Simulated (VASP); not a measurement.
**BaSi: relaxation of cell and atoms with PBE**

The system is BaSi.

```xyz
4
Lattice="2.5081 -6.1613 0.0000 2.5081 6.1613 0.0000 0.0000 0.0000 4.1396" Properties=species:S:1:pos:R:3 pbc="T T T"
Ba    2.5081   -4.4352    1.0349
Ba    2.5081    4.4352    3.1047
Si    2.5081   -0.7032    1.0349
Si    2.5081    0.7032    3.1047
```

| Property | Result |
| --- | --- |
| Program | VASP 6.6.1 |
| Task | relaxation of cell and atoms |
| Functional | PBE |
| Potentials or basis | VASP PAW PBE potentials, release 64 (Ba_sv, Si) |
| Cutoff | 300 eV |
| k mesh | 4 × 4 × 5 |
| Occupations | methfessel-paxton, width 0.1 eV |
| Spin | no spin polarisation |
| Further INCAR settings | ALGO = Normal; EDIFF = 1e-07; IBRION = 2; EDIFFG = -0.005; NSW = 90; ISIF = 3 |

```json
{
  "Relaxed volume": "31.97 Å³/atom",
  "Relaxed cell": "a = 6.651 Å, b = 6.651 Å, c = 4.141 Å, α = 90.00°, β = 90.00°, γ = 135.71°",
  "Space group after relaxing (to 0.05 Å)": "Cmcm (No. 63)",
  "Energy gained by relaxing": "0.0 meV/atom",
  "Ionic steps": "2",
  "Pressure after relaxing": "0.0 GPa",
  "Largest force after relaxing": "0.005 eV/Å",
  "Band gap on the k mesh": "none (metal or under the smearing width)"
}
```

Forces in eV/Å, atoms in the order of the input:
```
Ba   0.000 -0.002  0.000
Ba   0.000  0.002  0.000
Si   0.000  0.005  0.000
Si   0.000 -0.005  0.000
```

Final structure:
```
Ba Si
1.0
     2.50706   -6.15999    0.00000
     2.50706    6.15999    0.00000
     0.00000    0.00000    4.14084
Ba Si
2 2
Direct
  0.85994 0.14006 0.25000
  0.14006 0.85994 0.75000
  0.55703 0.44297 0.25000
  0.44297 0.55703 0.75000
```

Levels at points of the mesh, in eV from the Fermi level:
| k point | band 11 | band 12 | band 13 | band 14 | band 15 | band 16 | band 17 | band 18 |
| --- | --- | --- | --- | --- | --- | --- | --- | --- |
| (0.00, 0.00, 0.00) | -2.07 | -1.91 | -1.73 | -0.78 | 1.02 | 1.36 | 1.86 | 2.56 |
| (0.50, 0.00, 0.00) | -2.92 | -2.24 | -1.42 | -0.91 | 0.72 | 0.99 | 1.45 | 2.21 |
| (0.50, 0.50, 0.00) | -2.03 | -1.98 | -1.34 | -0.52 | -0.32 | 1.47 | 1.77 | 2.04 |

It took 14 s on 2 MPI ranks on Intel(R) Xeon(R) Platinum 8559C (Emerald Rapids), with other jobs on the host, peak memory 0.18 GiB a rank.

Caveat: the cutoff is under 1.25 times the usual one of these potentials, so pressure, stress and relaxed cells hold a basis-set (Pulay) error. The run has no spin-orbit coupling, so splittings on Ba are missing.
